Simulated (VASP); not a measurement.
# InP: hybrid whose share of exact exchange follows its own dielectric constant

InP, F-43m (no. 216), 2 atoms in the cell. Dielectric-dependent range-separated hybrid (a quarter at short range), share of exact exchange made self-consistent with the dielectric constant; PAW potentials In_d, P (PBE set).

Valence electrons counted for the screening: 8; Cycles of the dielectric constant: 3.

## Input

INCAR.step1:
```
  PREC = Accurate
  ENCUT = 450
  EDIFF = 1E-8
  ISMEAR = 0
  SIGMA = 0.02
  LREAL = False
  LASPH = True
  GGA_COMPAT = False
  ALGO = Normal
  NELM = 150
  ISIF = 2
  LWAVE = True
  LCHARG = False
  GGA = PE
  LCALCEPS = True
  KPAR = 4
```

INCAR.step2, as INCAR.step1 but for:
```
- EDIFF = 1E-8
+ EDIFF = 1E-7
+ LHFCALC = True
+ LMODELHF = True
+ AEXX = 0.1007
+ BEXX = 0.25
+ HFSCREEN = 1.004
+ PRECFOCK = Fast
+ NKRED = 2
+ ISTART = 1
+ HFRCUT = -1
```

INCAR.step3, as INCAR.step2 but for:
```
- AEXX = 0.1007
+ AEXX = 0.1092
```

INCAR.step4 changes the same tag again: AEXX = 0.1094.

INCAR.step5, as INCAR.step4 but for:
```
- EDIFF = 1E-7
- LWAVE = True
- NKRED = 2
- LCALCEPS = True
+ EDIFF = 1E-6
+ LWAVE = False
```

KPOINTS:
```
k-points
0
Gamma
  4 4 4
```

KPOINTS_OPT:
```
path GXWKGLUWLK,UX
5
line-mode
reciprocal
 0.0000000000  0.0000000000  0.0000000000  G
 0.5000000000  0.0000000000  0.5000000000  X

 0.5000000000  0.0000000000  0.5000000000  X
 0.5000000000  0.2500000000  0.7500000000  W

 0.5000000000  0.2500000000  0.7500000000  W
 0.3750000000  0.3750000000  0.7500000000  K

 0.3750000000  0.3750000000  0.7500000000  K
 0.0000000000  0.0000000000  0.0000000000  G

 0.0000000000  0.0000000000  0.0000000000  G
 0.5000000000  0.5000000000  0.5000000000  L

 0.5000000000  0.5000000000  0.5000000000  L
 0.6250000000  0.2500000000  0.6250000000  U

 0.6250000000  0.2500000000  0.6250000000  U
 0.5000000000  0.2500000000  0.7500000000  W

 0.5000000000  0.2500000000  0.7500000000  W
 0.5000000000  0.5000000000  0.5000000000  L

 0.5000000000  0.5000000000  0.5000000000  L
 0.3750000000  0.3750000000  0.7500000000  K

 0.6250000000  0.2500000000  0.6250000000  U
 0.5000000000  0.0000000000  0.5000000000  X
```

POSCAR:
```
InP
1.0
    0.0000000000      2.9305000000      2.9305000000
    2.9305000000      0.0000000000      2.9305000000
    2.9305000000      2.9305000000      0.0000000000
In P
1 1
Direct
    0.0000000000      0.0000000000      0.0000000000
    0.7500000000      0.7500000000      0.7500000000
```

Commands (each step's output is kept before the next begins):
```
cat potpaw_PBE.64/In_d/POTCAR potpaw_PBE.64/P/POTCAR > POTCAR
cp INCAR.step1 INCAR
mpirun -np 4 vasp_std > vasp.out
cp INCAR.step2 INCAR
mpirun -np 4 vasp_std > vasp.out
cp INCAR.step3 INCAR
mpirun -np 4 vasp_std > vasp.out
cp INCAR.step4 INCAR
mpirun -np 4 vasp_std > vasp.out
cp INCAR.step5 INCAR
mpirun -np 4 vasp_std > vasp.out
```

## Result

- Gap, path and mesh (eV): 1.41
- Direct gap, path and mesh (eV): 1.41
- Share of exact exchange (from 1/ε∞): 0.109
- Screening parameter (1/Å): 1.00

Cycles:

| Step | Dielectric constant | Exact exchange at long range | Gap on the mesh (eV) |
|---|---|---|---|
| 0 | 9.93 | - | 0.70 |
| 1 | 9.16 | 0.101 | 1.60 |
| 2 | 9.14 | 0.109 | 1.66 |
| 3 | 9.14 | 0.109 | 1.67 |

Limits: Unscreened exchange converges slowly with the k mesh, and this mesh is modest; the dielectric constant comes from finite fields on this mesh and isn't converged with it; the cycles sample the exchange on half the mesh in each direction and the last run on all of it, so only the last gap is the result.

VASP 6.6.1 took 742 s on 4 cores (Intel Xeon 6975P-C (Granite Rapids)), a shared host.
